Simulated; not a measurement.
# SrLa2S4: ³³S NMR of the central transition

Cell: a computed structure from the Materials Project (it need not be an observed phase).

```yaml
crystal:
  lattice:
    - [-4.41155, 4.41155, 4.39282]
    - [4.41155, -4.41155, 4.39282]
    - [4.41155, 4.41155, -4.39282]
  atoms:
    - { symbol: Sr, position: [0.50000, 0.50000, 0.00000] }
    - { symbol: Sr, position: [0.25000, 0.75000, 0.50000] }
    - { symbol: La, position: [0.00444, 0.62500, 0.87944] }
    - { symbol: La, position: [0.87500, 0.99556, 0.62056] }
    - { symbol: La, position: [0.74556, 0.12500, 0.12056] }
    - { symbol: La, position: [0.37500, 0.25444, 0.37944] }
    - { symbol: S, position: [0.11788, 0.36696, 0.10030] }
    - { symbol: S, position: [0.76758, 0.51666, 0.39970] }
    - { symbol: S, position: [0.63304, 0.73334, 0.75092] }
    - { symbol: S, position: [0.48334, 0.88304, 0.25092] }
    - { symbol: S, position: [0.26666, 0.01758, 0.89970] }
    - { symbol: S, position: [0.98242, 0.88212, 0.24908] }
    - { symbol: S, position: [0.63212, 0.23242, 0.74908] }
    - { symbol: S, position: [0.11696, 0.36788, 0.60030] }
```

Atoms are numbered from 1 in the order listed; like atoms form one site, named after its first atom.

All values are calculated (DFT, PBE, plane waves and PAW, scalar-relativistic, 420 eV cutoff, Γ-centred 5×5×5 k-points, Fermi–Dirac smearing 0.02 eV), not measured.

³³S has I = 3/2 and Q = -69.40 mb (Pyykkö 2018); at 35.2 T its Larmor frequency is ν₀ = 115.2 MHz. Only the quadrupole interaction is simulated: positions count from each site's isotropic chemical shift, and J coupling is left out, as are shift anisotropy and dipolar coupling, which fast spinning averages.

**Question.** What does the ³³S spectrum (fast magic-angle spinning) show for each site?

**Answer.** 

```csv
site,first shell,C_Q (MHz),η,P_Q (MHz),δ_QIS (ppm),breadth (kHz)
S,"4 La at 2.91–3.15 Å, 2 Sr at 2.99–3.18 Å",2.78,0.73,3.02,-17.2,4.53
```

δ_QIS = −(ν_Q²/30ν₀²)[I(I+1) − 3/4](1 + η²/3) × 10⁶ ppm with ν_Q = 3|C_Q|/[2I(2I−1)]; it falls as 1/B₀² in ppm, and the breadth as 1/B₀ in kHz.

Without spin–orbit coupling (the program notes it for La and Sr) the gradients can shift by some per cent, and by up to a factor of two, as the program warns.

Hardware: 1 thread of Arm Neoverse V1 (aarch64; 8 cores open to the job, memory cap 2.5 GiB, no GPU), a shared host with a load of 0.6 a core. Wall time 99 s, CPU time 99 s, peak memory 0.7 GiB.
